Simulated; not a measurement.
## K₂PdC₂: energy from the work of forces and stress

```yaml
crystal:
  lattice:
    - [5.11818, 0.00000, 0.00000]
    - [-2.55909, 4.43248, 0.00000]
    - [0.00000, 0.00000, 5.25814]
  atoms:
    - { symbol: K, position: [0.66667, 0.33333, 0.72020] }
    - { symbol: K, position: [0.33333, 0.66667, 0.27980] }
    - { symbol: Pd, position: [0.00000, 0.00000, 0.00000] }
    - { symbol: C, position: [0.00000, 0.00000, 0.62020] }
    - { symbol: C, position: [0.00000, 0.00000, 0.37980] }
```

Theory: DFT PBEsol, scalar-relativistic, plane waves, PAW.

Cutoff 420 eV; k points 6×6×6 on the computed 5-atom cell (Γ-centred); Gaussian smearing, width 0.02 eV; no spin polarisation.

At the start the stress (GPa, compression positive, xx yy zz yz xz xy) is -0.45 -0.45 -0.87 0.00 0.00 0.00 and the forces (eV/Å) are K1 (0.00, 0.00, 0.01); K2 (0.00, 0.00, -0.01); Pd3 (0.00, 0.00, 0.00); C4 (0.00, 0.00, 0.60); C5 (0.00, 0.00, -0.60). Each variant moves atoms by u and then strains the cell by ε, so an atom ends at (r + u)(1 + ε); shears are tensor components, each standing twice in ε. The starting volume is 119.29 Å³.

Variant 1: strain (xx yy zz yz xz xy, %) 0.23 -5.70 0.56 3.46 -6.00 -5.14, moves (Å) K1 (-0.001, 0.005, 0.027); K2 (0.005, 0.002, -0.027); Pd3 (-0.016, -0.028, 0.000); C4 (-0.008, 0.019, -0.024); C5 (0.020, 0.003, 0.024). There the stress is 1.08 2.05 1.37 -0.15 0.25 0.84 GPa and the forces (eV/Å) are K1 (0.13, -0.07, -0.03); K2 (-0.13, 0.07, 0.03); Pd3 (0.13, 0.22, 0.00); C4 (-0.49, 0.14, 3.29); C5 (0.36, -0.36, -3.29).

Variant 2: strain (xx yy zz yz xz xy, %) 2.15 2.15 -6.85 0.00 0.00 0.00, moves (Å) K1 (0.000, 0.000, -0.046); Pd3 (0.000, 0.000, 0.002); C4 (0.000, 0.000, 0.048); C5 (0.000, 0.000, -0.004). There the stress is -0.90 -0.90 25.26 0.00 0.00 0.00 GPa and the forces (eV/Å) are K1 (0.00, 0.00, -0.02); K2 (0.00, 0.00, 0.02); Pd3 (0.00, 0.00, 0.82); C4 (0.00, 0.00, 0.69); C5 (0.00, 0.00, -1.51).

Variant 3: strain (xx yy zz yz xz xy, %) -1.40 -1.40 -2.90 0.00 0.00 0.00, moves (Å) K1 (0.000, 0.000, 0.139); K2 (0.000, 0.000, -0.139); C4 (0.000, 0.000, 0.075); C5 (0.000, 0.000, -0.075). There the stress is 1.52 1.52 2.23 0.00 0.00 0.00 GPa and the forces (eV/Å) are K1 (0.00, 0.00, -0.26); K2 (0.00, 0.00, 0.26); Pd3 (0.00, 0.00, 0.00); C4 (0.00, 0.00, -7.03); C5 (0.00, 0.00, 7.03).

Variant 4: strain (xx yy zz yz xz xy, %) 1.68 1.68 7.68 0.00 0.00 0.00, moves (Å) K1 (0.000, 0.000, -0.090); K2 (0.000, 0.000, 0.052); Pd3 (0.000, 0.000, 0.049); C4 (0.000, 0.000, 0.042); C5 (0.000, 0.000, -0.054). There the stress is -1.25 -1.25 -23.43 0.00 0.00 0.00 GPa and the forces (eV/Å) are K1 (0.00, 0.00, 0.14); K2 (0.00, 0.00, -0.11); Pd3 (0.00, 0.00, -0.45); C4 (0.00, 0.00, -6.31); C5 (0.00, 0.00, 6.73).

Question: Estimate each change of free energy from forces and stresses by the trapezoid rule along the path (r + tu)(1 + tε), t from 0 to 1, and compare with the computed change.

Answer: The derivative of the energy along the path is −F·u(1 + tε) for the atoms and −V σ(1 + tε)⁻¹ : ε for the cell, with F, σ and V taken at t (σ positive in compression; 1 eV/Å³ = 160.2 GPa). Averaging t = 0 and t = 1 gives, in meV per atom:
```csv
variant,work on atoms,work on cell,sum,computed
1,17.6,17.0,34.6,34.0
2,-7.0,134.2,127.3,110.0
3,100.4,4.9,105.3,109.3
4,66.4,148.0,214.5,252.2
```

The rule is exact for a quadratic energy surface and overshoots a term ct³ by c/2, so the difference between the last two columns measures the net anharmonic part along the path (terms of opposite sign can cancel, and the finite basis adds a little): 2 to 16 % here. The largest difference belongs to a path far outside the harmonic range.

Run times: 5 timed runs behind this (PBEsol single point; inputs of 5 atoms) took 6 to 31 s of wall time each (median 10 s), on one thread (processor not recorded). The program was a development build.
